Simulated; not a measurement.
Input deck for the program, then the block of the output on the nuclei.

The start is a measured structure from the Crystallography Open Database (COD).

```yaml
crystal:
  lattice:
    - [5.025, 0.0, 0.0]
    - [-2.5125, 4.351777654, 0.0]
    - [0.0, 0.0, 11.408]
  atoms:
    - { symbol: Ga, position: [0.4533, 0.0, 0.3333333333] }
    - { symbol: Ga, position: [0.0, 0.4533, 0.6666666667] }
    - { symbol: Ga, position: [0.5467, 0.5467, 0.0] }
    - { symbol: As, position: [0.4522, 0.0, 0.8333333333] }
    - { symbol: As, position: [0.0, 0.4522, 0.1666666667] }
    - { symbol: As, position: [0.5478, 0.5478, 0.5] }
    - { symbol: O, position: [0.401, 0.315, 0.3846] }
    - { symbol: O, position: [0.685, 0.086, 0.7179333333] }
    - { symbol: O, position: [0.914, 0.599, 0.0512666667] }
    - { symbol: O, position: [0.315, 0.401, 0.6154] }
    - { symbol: O, position: [0.086, 0.685, 0.2820666667] }
    - { symbol: O, position: [0.599, 0.914, 0.9487333333] }
    - { symbol: O, position: [0.402, 0.29, 0.873] }
    - { symbol: O, position: [0.71, 0.112, 0.2063333333] }
    - { symbol: O, position: [0.888, 0.598, 0.5396666667] }
    - { symbol: O, position: [0.29, 0.402, 0.127] }
    - { symbol: O, position: [0.112, 0.71, 0.7936666667] }
    - { symbol: O, position: [0.598, 0.888, 0.4603333333] }
kpoints:
  mp_grid: { grid: [5, 5, 2] }
scf:
  occupations: { method: fermi_dirac, width: 0.02 }
hamiltonian:
  xc: pbe
  pseudopotentials: { kind: paw }
output:
  forces: true
  stress: true
  populations: true
  efg:
    quadrupole_moments_barn: { Ga: 0.107, As: 0.311, O: -0.02558 }
    contact_densities: true
relax:
  f_tol: 0.02
  max_steps: 60
```

```sh
dft run input.yaml --threads 1 --pin off --max-ram 2560MiB --backend cpu --events-out ev --progress --plain --runs-dir out
```

The run relaxes the ions first, and the block belongs to the relaxed positions.

Of the output, the block on the nuclei alone is shown; the set-up, the SCF iterations, energies, forces and stress are cut. One atom of each set with nearly equal values is shown.

```
--- PAW observables at the nuclei: V_zz in 10²¹ V/m², potentials from the cell's mean, atoms counted from 1 ---
  atom   1  Ga V_zz =    -1.741280   η = 0.7582   by run symmetry: allowed   C_q = -4.5051 MHz
            electrostatic potential = -4128.413860 V   contact ρ = 187385.319979 e/Å³
  atom   4  As V_zz =    -0.689003   η = 0.5315   by run symmetry: allowed   C_q = -5.1813 MHz
            electrostatic potential = -4509.323428 V   contact ρ = 235454.824746 e/Å³
  atom   7  O  V_zz =   +13.901031   η = 0.5675   by run symmetry: allowed   C_q = -8.5981 MHz
            electrostatic potential = -620.212794 V   contact ρ = 2157.761559 e/Å³
  atom  13  O  V_zz =   +14.027149   η = 0.4903   by run symmetry: allowed   C_q = -8.6761 MHz
            electrostatic potential = -620.197406 V   contact ρ = 2157.782038 e/Å³
```

A run of the calculation behind this (18 atoms in its input) needed 92 s of wall time on one thread of Intel Xeon Platinum 8488C (Sapphire Rapids). The host was shared, so the time is rough. The program was a development build.
